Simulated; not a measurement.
Input and command of a plane-wave DFT calculation:

```yaml
crystal:
  lattice:
    - [3.355895, 0.0, 0.0]
    - [0.0, 3.355895, 0.0]
    - [0.0, 0.0, 3.30479]
  atoms:
    - { symbol: "Y", position: [0.5, 0.5, 0.5] }
    - { symbol: Rh, position: [0.0, 0.0, 0.0] }
basis:
  ecutwfc: 500
kpoints:
  mp_grid: { grid: [14, 14, 14] }
hamiltonian:
  xc: r2scan
scf:
  occupations: { method: gaussian, width: 0.15 }
output:
  forces: true
  stress: true
  eigenvalues: true
```

```bash
dft run input.yaml --threads 1 --pin off --max-ram 2560MiB --backend cpu --events-out ev --progress --plain --runs-dir out
```

Processor: Arm Neoverse V1, 1 thread, on a host shared with other jobs.

Q: Estimate time, memory and problem size.

A: About 27 s on 1 thread of Arm Neoverse V1 (shared host), peak memory 0.53 GiB. It solves 18 bands at 288 k points (the mesh reduced by symmetry) with about 941 plane waves, in 7 SCF iterations.
